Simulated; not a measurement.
GaSe: single point with PBE

Crystal: GaSe.

```xyz
4
Lattice="1.8871 1.0895 8.7047 -1.8871 1.0895 8.7047 0.0000 -2.1790 8.7047" Properties=species:S:1:pos:R:3 pbc="T T T"
Se    0.0000    0.0000   15.0411
Se    0.0000    0.0000   19.7859
Ga    0.0000    0.0000   24.9008
Ga    0.0000    0.0000    1.2225
```

Measurements of this composition are mostly on another form, of space group No. 187.

```yaml
Program: an electronic-structure code
Task: single point
Functional: PBE
Potentials_or_basis: built-in PAW
Cutoff: "420 eV (not typed: the program's choice for these potentials)"
k_mesh: 8 × 8 × 8
Occupations: gaussian, width 0.011 eV
Spin: no spin polarisation
```

```yaml
Pressure: 1.9 GPa
Largest_force: 0.279 eV/Å
Band_gap_on_the_k_mesh: 1.34 eV, direct
```

Forces in eV/Å, atoms in the order of the input:
```
Se   0.000  0.000 -0.272
Se   0.000  0.000  0.279
Ga   0.000  0.000  0.062
Ga   0.000  0.000 -0.069
```

Levels at points of the mesh, in eV from the valence-band top:
| k point | band 26 | band 27 | band 28 | band 29 | band 30 | band 31 | band 32 | band 33 |
| --- | --- | --- | --- | --- | --- | --- | --- | --- |
| (0.00, 0.00, 0.00) | -1.02 | -0.91 | -0.91 | -0.89 | 1.92 | 2.55 | 4.34 | 4.34 |
| (0.00, 0.00, -0.50) | -2.35 | -2.13 | -2.05 | -1.72 | 1.78 | 2.07 | 4.12 | 4.18 |
| (0.00, -0.50, -0.50) | -2.39 | -2.22 | -2.08 | -1.63 | 1.73 | 2.09 | 3.92 | 4.17 |
| (-0.50, -0.50, -0.50) | -1.05 | -0.89 | -0.89 | 0.00 | 1.34 | 2.54 | 4.32 | 4.32 |

Run time: 11 s on 2 threads of Intel(R) Xeon(R) Processor @ 2.70GHz (shared host), peak memory 0.49 GiB.

A k mesh can miss the band edges. Expect the measured gap to be larger: semilocal functionals such as PBE lack the derivative discontinuity.
